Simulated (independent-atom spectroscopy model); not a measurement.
# BaSnP₂O₈: calculated X-ray and electron spectroscopy data

Density 4.369 g/cm³ (from a cell in the Crystallography Open Database); formula mass 446 g/mol; mass fractions Ba 30.8 %, Sn 26.6 %, P 13.9 %, O 28.7 %.

**Electron-excited X-ray lines.** Calculated thin-foil intensities (RBEB ionisation, xraylib yields and rates) for an ideal detector. Only a fixed set of main lines is modelled (Kα, Kβ; from Sc Lℓ, Lη, Lα, Lβ1-4,6,15, Lγ1-3; from Gd Mα and Mβ, which are rough), and Siegbahn partners within 80 eV are merged at their weighted mean. Lines under 0.5 % are left out.

Conditions: 300 keV beam, spectrum up to 10 keV.

```
energy (keV)  assignment  relative intensity
       0.525     O Kα1,2               100.0
       2.010     P Kα1,2                44.5
       2.136     P Kβ1,3                 2.0
       3.045       Sn Lℓ                0.92
       3.443    Sn Lα1,2                24.7
       3.663      Sn Lβ1                10.4
       3.734    Sn Lβ3,4                 4.4
       3.905   Sn Lβ2,15                 2.9
       3.954       Ba Lℓ                0.91
       4.132      Sn Lγ1                 1.3
       4.376    Sn Lγ2,3                0.86
       4.465    Ba Lα1,2                23.5
       4.827      Ba Lβ1                10.5
       4.897    Ba Lβ3,4                 4.1
       5.157   Ba Lβ2,15                 3.7
       5.531      Ba Lγ1                 1.7
       5.804    Ba Lγ2,3                0.95
```

**Photon attenuation.** Calculated by the mixture rule from the Elam, Ravel and Sieber tables (narrow beam).

| hν (keV) | μ/ρ (cm²/g) | half-value layer (mm) | photo (%) | coherent (%) | incoherent (%) |
| --- | --- | --- | --- | --- | --- |
| 2.68 | 858.4 | 0.00185 | 99.5 | 0.5 | 0.0 |
| 5 | 353.2 | 0.00449 | 99.1 | 0.9 | 0.0 |
| 8.048 | 180.3 | 0.00880 | 98.8 | 1.2 | 0.0 |
| 10 | 101.4 | 0.0156 | 98.2 | 1.7 | 0.1 |
| 30 | 14.37 | 0.110 | 95.9 | 3.2 | 0.9 |
| 84.6 | 1.824 | 0.870 | 88.3 | 4.8 | 6.9 |
| 107 | 1.009 | 1.57 | 82.1 | 5.8 | 12.1 |
| 150 | 0.4621 | 3.43 | 68.3 | 6.9 | 24.8 |
| 356 | 0.1227 | 12.9 | 22.9 | 5.1 | 72.0 |
| 511 | 0.09096 | 17.4 | 12.1 | 3.4 | 84.5 |

**Electron mean free paths.** Computed with TPP-2M (inelastic) and free-atom Dirac partial waves (elastic, transport); the effective attenuation length for overlayers is L = λ(1 − 0.738 ω) with albedo ω = λ/(λ + λ_tr). The TPP-2M gap parameter is set to 0, which shortens the paths if the solid is an insulator. Both formulas are extrapolated above 2 keV.

TPP-2M valence count per formula unit: 64; free-electron plasmon energy 22.8 eV.

```tsv
energy (eV)	inelastic λ (nm)	elastic (nm)	transport (nm)	albedo	attenuation length (nm)
148	0.593	0.420	1.09	0.352	0.439
200	0.686	0.489	1.44	0.323	0.522
300	0.867	0.602	2.13	0.289	0.682
325	0.912	0.629	2.33	0.281	0.723
500	1.22	0.799	3.69	0.248	0.995
1200	2.33	1.37	10.9	0.175	2.03
3000	4.83	2.53	39.1	0.110	4.44
8000	10.9	5.11	173	0.059	10.5
```

**Photoelectron survey.** Peak areas are calculated for a homogeneous solid (computed cross sections, dipole angular factors, TPP-2M paths, tabulated binding energies of the elements, no chemical shifts). The TPP-2M gap parameter is set to 0, which shortens the paths if the solid is an insulator. The tabulated P 2p energy lies about 5 eV above that of elemental phosphorus, near the values of phosphates. Listed are full shells bound by more than 14 eV, with kinetic energy above 150 eV and area above 1 % of the strongest (a doublet is listed only if both partners pass the cuts on binding and kinetic energy, and then whole if its stronger partner passes 1 %); Auger lines and the 2s levels of N, O and F are left out, and shallow levels are bands in real solids.

Conditions: photon energy 1486.7 eV, 54.7° between source and analyser.

```tsv
binding energy (eV)	assignment	relative intensity
14.8	Ba 5p3/2	2.4
16.2	P 3s	1.3
17.0	Ba 5p1/2	1.2
23.9	Sn 4d5/2	9.4
24.9	Sn 4d3/2	6.5
30.3	Ba 5s	1.2
83.6	Sn 4p	15.3
89.9	Ba 4d5/2	19.8
92.6	Ba 4d3/2	13.7
135.3	P 2p3/2	8.8
136.2	P 2p1/2	4.5
137.1	Sn 4s	4.4
178.6	Ba 4p3/2	14.9
189.3	P 2s	12.9
192.0	Ba 4p1/2	7.2
253.5	Ba 4s	5.9
484.9	Sn 3d5/2	64.6
493.2	Sn 3d3/2	44.4
532.0	O 1s	100.0
714.6	Sn 3p3/2	34.7
756.5	Sn 3p1/2	16.3
780.5	Ba 3d5/2	87.0
795.7	Ba 3d3/2	59.2
884.7	Sn 3s	10.3
1063.0	Ba 3p3/2	28.6
1137.0	Ba 3p1/2	11.6
1293.0	Ba 3s	5.8
```
